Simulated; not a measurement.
# MoSe2: response to strain

MoSe2 is deformed so: equal xx and yy strain of +2 %. What stress and forces result, by LAPW, PAW and all-electron datasets made for the crystal?

Method: DFT PBEsol, scalar-relativistic.

## (1) The system as given

It takes space group R3m (No. 160, trigonal). Conventional cell: a = 3.292 Å, b = 3.292 Å, c = 19.392 Å, α = 90.00°, β = 90.00°, γ = 120.00°. Around Mo (site symmetry 3m) lie 6 Se at 2.49 Å. Se (site symmetry 3m) has 3 Mo at 2.49 Å in its first shell of neighbours.

Coordinates:

```cif
data_structure
_symmetry_space_group_name_H-M 'R3m:H'
_symmetry_Int_Tables_number 160
_cell_length_a 3.2920
_cell_length_b 3.2920
_cell_length_c 19.3920
_cell_angle_alpha 90.000
_cell_angle_beta 90.000
_cell_angle_gamma 120.000
_cell_volume 182.00
loop_
_atom_site_label
_atom_site_type_symbol
_atom_site_symmetry_multiplicity
_atom_site_Wyckoff_symbol
_atom_site_fract_x
_atom_site_fract_y
_atom_site_fract_z
_atom_site_occupancy
Mo1 Mo 3 a 0.00000 0.00000 0.33330 1
Se1 Se 3 a 0.66667 0.33333 0.08297 1
Se2 Se 3 a 0.33333 0.66667 0.24997 1
```

The file gives the conventional cell by its symmetry; the runs use the cell typed in the input.

Atoms are numbered in the order of the input: Mo1, Se2, Se3.

## (2) After the deformation

Space group R3m before, R3m after.

## (3) All-electron LAPW

input.yaml

```yaml
crystal:
  lattice:
    - [1.6789209652, 0.9693254712, 6.464]
    - [-1.6789209652, 0.9693254712, 6.464]
    - [0.0, -1.9386509425, 6.464]
  atoms:
    - { symbol: Mo, position: [0.6667, 0.6667, 0.6667] }
    - { symbol: Se, position: [0.2503666667, 0.2503666667, 0.2503666667] }
    - { symbol: Se, position: [0.4167, 0.4167, 0.4167] }
kpoints:
  mp_grid: { grid: [14, 14, 14] }
  band_path:
    path:
      - [0.0, 0.0, 0.0]
      - [-0.5, -0.5, -0.5]
      - [-0.5, -0.1816581738, -0.8183418262]
      - [-0.1816581738, 0.1816581738, -0.5]
      - [0.0, 0.0, -0.5]
      - [0.0, 0.0, 0.0]
      - [0.0, 0.3408290869, -0.3408290869]
      - [-0.3408290869, 0.0, -0.6591709131]
      - [-0.5, 0.0, -0.5]
    npoints: 5
scf:
  occupations: { method: fermi_dirac, width: 0.08 }
hamiltonian:
  xc: pbesol
  pseudopotentials: { kind: all_electron, lapw: { basis_error: 0.0005 } }
output:
  forces: true
  stress: true
  eigenvalues: true
```

Run with:

```
$ dft run input.yaml --threads 1 --pin off --max-ram 4096MiB --backend cpu --events-out ev --progress --plain --runs-dir out
```

## (4) PAW with frozen cores

input.yaml

```yaml
crystal:
  lattice:
    - [1.6789209652, 0.9693254712, 6.464]
    - [-1.6789209652, 0.9693254712, 6.464]
    - [0.0, -1.9386509425, 6.464]
  atoms:
    - { symbol: Mo, position: [0.6667, 0.6667, 0.6667] }
    - { symbol: Se, position: [0.2503666667, 0.2503666667, 0.2503666667] }
    - { symbol: Se, position: [0.4167, 0.4167, 0.4167] }
kpoints:
  mp_grid: { grid: [14, 14, 14] }
scf:
  occupations: { method: fermi_dirac, width: 0.08 }
hamiltonian:
  xc: pbesol
  pseudopotentials: { kind: paw }
output:
  forces: true
  stress: true
  eigenvalues: true
  efg: { contact_densities: true }
```

## (5) All-electron PAW on datasets made for the crystal

Changes to input.yaml since step 4:

```diff
@@ -15,3 +15,3 @@
   xc: pbesol
-  pseudopotentials: { kind: paw }
+  pseudopotentials: { kind: all_electron, datasets: crystal }
 output:
```

(Steps that only read results are left out.)

What does the calculation give? Wanted: pressure; largest shear or deviatoric stress.

**Answer**, as computed:

| quantity | value |
| --- | --- |
| pressure | LAPW -1.94, PAW -1.95, crystal datasets -1.94 GPa |
| largest shear or deviatoric stress (LAPW) | 4.59 GPa |

**Reading.** The largest part of the stress beyond the pressure is 4.59 GPa in size, in the zz component; the atoms are carried along and not relaxed. No run of the undeformed cell stands beside it, so pressure and stress hold what the given cell had before the change, as far as its symmetry allows. PAW: stress within 0.01 GPa of LAPW, forces within 1 meV/Å. Crystal datasets: stress within 0.01 GPa of LAPW, forces within 1 meV/Å.

Run times: 3 timed runs behind this (inputs of 3 atoms) needed 38 s to 9.4 min of wall time each, on one thread of Arm Neoverse V2. The hosts were shared, and the program was a development build.
